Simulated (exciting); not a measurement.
# Ti (Im-3m) in exciting: reference runs, part 2 of 2

exciting (release sodium). The steps go on from the part before.

## (6) Equation of state, PBEsol, 17.32 Å³/atom (volume scaled by 0.98)

Input file input.xml:

```xml
<input>
  <title>Ti</title>
  <structure speciespath="./" tshift="false">
    <crystal scale="1">
      <basevect>-3.080227590524 3.080227590524 3.080227590524</basevect>
      <basevect>3.080227590524 -3.080227590524 3.080227590524</basevect>
      <basevect>3.080227590524 3.080227590524 -3.080227590524</basevect>
    </crystal>
    <species speciesfile="Ti.xml" rmt="2">
      <atom coord="0.000000000000 0.000000000000 0.000000000000"/>
    </species>
  </structure>
  <groundstate do="fromscratch" ngridk="11 11 11" rgkmax="9" gmaxvr="14" lmaxapw="10" lmaxmat="10" lmaxvr="8" xctype="GGA_PBE_SOL" stype="Fermi Dirac" swidth="0.00183747" nempty="12" ValenceRelativity="iora*" epsengy="1e-05" epspot="1e-05" maxscl="60" outputlevel="normal"/>
</input>
```

Potentials or basis: all-electron LAPW+lo, shipped species files, valence relativity iora*.

Command:

```sh
$ OMP_NUM_THREADS=1 exciting_smp
```

Results (log left out):

* Free energy: -23207.7098 eV
* Band gap on the k mesh: none (metal or under the smearing width)
* All electrons inside the program's atomic spheres: Ti 19.53 (radii Ti 2.0 bohr)

Caveat: the log's total energy holds no entropy term; the free energy is that total less TS from the occupations.

## (7) Equation of state, PBEsol, 17.68 Å³/atom

input.xml, as its differences from that of step 6:

```diff
@@ -4,5 +4,5 @@
     <crystal scale="1">
-      <basevect>-3.080227590524 3.080227590524 3.080227590524</basevect>
-      <basevect>3.080227590524 -3.080227590524 3.080227590524</basevect>
-      <basevect>3.080227590524 3.080227590524 -3.080227590524</basevect>
+      <basevect>-3.101040570511 3.101040570511 3.101040570511</basevect>
+      <basevect>3.101040570511 -3.101040570511 3.101040570511</basevect>
+      <basevect>3.101040570511 3.101040570511 -3.101040570511</basevect>
     </crystal>
```

Command:

```sh
$ OMP_NUM_THREADS=1 exciting_smp
```

The run converged. Its results:

```
Free energy                                       : -23207.6968 eV
Band gap on the k mesh                            : none (metal or under the smearing width)
All electrons inside the program's atomic spheres : Ti 19.51 (radii Ti 2.0 bohr)
```

Caveat: the log's total energy holds no entropy term; the free energy is that total less TS from the occupations.

## (8) Equation of state, PBEsol, 18.03 Å³/atom (volume scaled by 1.02)

input.xml, as its differences from that of step 7:

```diff
@@ -4,5 +4,5 @@
     <crystal scale="1">
-      <basevect>-3.101040570511 3.101040570511 3.101040570511</basevect>
-      <basevect>3.101040570511 -3.101040570511 3.101040570511</basevect>
-      <basevect>3.101040570511 3.101040570511 -3.101040570511</basevect>
+      <basevect>-3.121577861566 3.121577861566 3.121577861566</basevect>
+      <basevect>3.121577861566 -3.121577861566 3.121577861566</basevect>
+      <basevect>3.121577861566 3.121577861566 -3.121577861566</basevect>
     </crystal>
```

Command:

```sh
$ OMP_NUM_THREADS=1 exciting_smp
```

Results (log left out):

```yaml
Free_energy: -23207.6800 eV
Band_gap_on_the_k_mesh: none (metal or under the smearing width)
All_electrons_inside_the_program's_atomic_spheres: Ti 19.50 (radii Ti 2.0 bohr)
```

Caveat: the log's total energy holds no entropy term; the free energy is that total less TS from the occupations.

## (9) Equation of state, PBEsol, 18.38 Å³/atom (volume scaled by 1.04)

input.xml, as its differences from that of step 8:

```diff
@@ -4,5 +4,5 @@
     <crystal scale="1">
-      <basevect>-3.121577861566 3.121577861566 3.121577861566</basevect>
-      <basevect>3.121577861566 -3.121577861566 3.121577861566</basevect>
-      <basevect>3.121577861566 3.121577861566 -3.121577861566</basevect>
+      <basevect>-3.141848415700 3.141848415700 3.141848415700</basevect>
+      <basevect>3.141848415700 -3.141848415700 3.141848415700</basevect>
+      <basevect>3.141848415700 3.141848415700 -3.141848415700</basevect>
     </crystal>
```

Potentials or basis: all-electron LAPW+lo, shipped species files, valence relativity iora*.

Command:

```sh
$ OMP_NUM_THREADS=1 exciting_smp
```

It converged, with:

```
Free energy                                       : -23207.6597 eV
Band gap on the k mesh                            : none (metal or under the smearing width)
All electrons inside the program's atomic spheres : Ti 19.49 (radii Ti 2.0 bohr)
```

Caveat: the log's total energy holds no entropy term; the free energy is that total less TS from the occupations.

## (10) Equation of state, PBEsol, 18.74 Å³/atom (volume scaled by 1.06)

input.xml, as its differences from that of step 9:

```diff
@@ -4,5 +4,5 @@
     <crystal scale="1">
-      <basevect>-3.141848415700 3.141848415700 3.141848415700</basevect>
-      <basevect>3.141848415700 -3.141848415700 3.141848415700</basevect>
-      <basevect>3.141848415700 3.141848415700 -3.141848415700</basevect>
+      <basevect>-3.161860728554 3.161860728554 3.161860728554</basevect>
+      <basevect>3.161860728554 -3.161860728554 3.161860728554</basevect>
+      <basevect>3.161860728554 3.161860728554 -3.161860728554</basevect>
     </crystal>
```

Command:

```sh
$ OMP_NUM_THREADS=1 exciting_smp
```

Results (log left out):

* Free energy: -23207.6361 eV
* Band gap on the k mesh: none (metal or under the smearing width)
* All electrons inside the program's atomic spheres: Ti 19.48 (radii Ti 2.0 bohr)

Caveat: the log's total energy holds no entropy term; the free energy is that total less TS from the occupations.

## (11) Equation of state, PBEsol

This step only gathers the single runs of the series.

What came out:

```yaml
Equilibrium_volume: outside the volumes run
```

Energy against volume, from the lowest point:
```
volume (Å³/atom)  energy (meV/atom)
          16.616               0.00
          16.969               3.88
          17.323              12.45
          17.676              25.40
          18.030              42.22
          18.383              62.55
          18.737              86.14
```

Caveat: the minimum lies near or beyond the end of the volumes run.

## (12) The runs side by side

```tsv
task	cell	epsengy	epspot	maxscl	gap on the mesh (eV)
single point	as given	1e-05 Ha	1e-05 Ha	60	none
single point	cell strained at random at fixed volume	1e-05 Ha	1e-05 Ha	60	none
equation of state	as given	-	-	-	-
```

Alike in all rows: level PBEsol; potentials or basis all-electron LAPW+lo, shipped species files, valence relativity iora*; no spin polarisation; k mesh 11 × 11 × 11; smearing fermi-dirac 0.05 eV; rgkmax 9.

Caveats: the free energy is that total less TS from the occupations (some runs); the minimum lies near or beyond the end of the volumes run (some runs).

Compare energies only between runs with the same functional and basis.
